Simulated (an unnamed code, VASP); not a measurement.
**BAs in VASP and in the unnamed code**

The input INCAR:

```
PREC = Accurate ; ENCUT = 600
EDIFF = 1E-6 ; ISMEAR = 0
SIGMA = 0.02 ; LREAL = F
LASPH = T ; NELM = 100
ALGO = Normal ; ISIF = 3
LWAVE = F ; LCHARG = F
GGA = PE ; IBRION = 2
NSW = 100 ; EDIFFG = -0.005
```

File KPOINTS:

```
regular mesh
0
Gamma
  9 9 6
```

Contents of POSCAR:

```
BAs
1.0
    3.3909340058      0.0000000000      0.0000000000
   -1.6954670029      2.9366349916      0.0000000000
    0.0000000000      0.0000000000      5.6095460000
B As
2 2
Direct
    0.3333333300      0.6666666700      0.3746760000
    0.6666666700      0.3333333300      0.8746760000
    0.3333333300      0.6666666700      0.0003230000
    0.6666666700      0.3333333300      0.5003230000
```

Input for the unnamed code:

```yaml
crystal:
  lattice:
    - [3.3909340058, 0.0, 0.0]
    - [-1.6954670029, 2.9366349916, 0.0]
    - [0.0, 0.0, 5.609546]
  atoms:
    - { symbol: B, position: [0.33333333, 0.66666667, 0.374676] }
    - { symbol: B, position: [0.66666667, 0.33333333, 0.874676] }
    - { symbol: As, position: [0.33333333, 0.66666667, 0.000323] }
    - { symbol: As, position: [0.66666667, 0.33333333, 0.500323] }
basis:
  ecutwfc: 420
kpoints:
  mp_grid: { grid: [9, 9, 6] }
hamiltonian:
  xc: pbe
scf:
  occupations: { method: gaussian, width: 0.02 }
output:
  forces: true
  stress: true
  eigenvalues: true
  write_density: true
  write_potential: true
  elf: true
  volumetric_format: npy
relax:
  adjacent_minimum: "off"
  f_tol: 0.005
  max_steps: 80
  cell: { stress_tol: 0.05 }
```

Measurements of this composition are mostly on another form, of space group No. 216.

Alike in both runs: task relaxation of cell and atoms; functional PBE; k mesh 9 × 9 × 6; occupations gaussian, width 0.02 eV; no spin polarisation.

|  | VASP | unnamed code |
| --- | --- | --- |
| version | VASP 6.6.1 | unnamed code |
| potentials or method | VASP PAW PBE potentials, release 64 (B, As) | scalar-relativistic, plane waves, PAW |
| plane-wave cutoff (eV) | 600 | 420 |
| valence electrons in the cell | 16 | 36 |

```tsv
	VASP	unnamed code	unnamed code less VASP
gap on the k mesh at the Fermi level, each at its own relaxed structure (eV)	1.18	1.19	+0.005
relaxed volume (Å³/atom)	13.95	13.89	-0.060
relaxed cell length with the largest relative difference (Å)	3.389	3.384	-0.0051
```

The two sets of potentials don't hold the same shells in valence.

Caveats: an odd mesh through Γ misses points on the zone boundary, where band edges often lie. As with any semilocal functional, this PBE gap is likely too small.
